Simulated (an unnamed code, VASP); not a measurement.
TiO2: VASP beside the unnamed code

```
Ti O
1.0
     1.48918    0.85978    4.44798
    -1.48918    0.85978    4.44798
     0.00000   -1.71956    4.44798
Ti O
1 2
Direct
  0.00000 0.00000 0.00000
  0.26118 0.26118 0.26118
  0.73882 0.73882 0.73882
```

Alike in both runs: functional PBE; dispersion D3(BJ); k mesh 9 × 9 × 9; occupations gaussian, width 0.1 eV; no spin polarisation.

The unnamed code relaxed the structure, and its values are those at the end. VASP's run is a single point on that final structure, the one shown.

|  | VASP | unnamed code |
| --- | --- | --- |
| version | VASP 6.6.1 | unnamed code |
| potentials or method | VASP PAW PBE potentials, release 64 (Ti_sv, O) | scalar-relativistic, plane waves, PAW |
| plane-wave cutoff (eV) | 520 | 420 |
| valence electrons in the cell | 24 | 24 |

```csv
,VASP,unnamed code,unnamed code less VASP
gap on the k mesh at the Fermi level (eV),2.44,2.46,+0.025
least direct gap on the mesh (eV),2.53,2.55,+0.022
pressure (GPa),0.8,0.1,-0.70
rms of the force components (eV/Å),0.020,0.008,-0.0122
```

Caveats: an odd mesh through Γ misses points on the zone boundary, where band edges often lie.

Cost of the runs:

- unnamed code: 12 s of wall time on 2 threads of an Arm Neoverse V1, started by `dft run input.yaml --threads 2 --pin off --max-ram 5120MiB --backend cpu --events-out ev --progress --plain --runs-dir out`.

Each run was timed once on a shared host, so it is rough. The unnamed code's time covers its whole relaxation, of 7 steps. The unnamed code was a development build. These times show the scale of the cost.
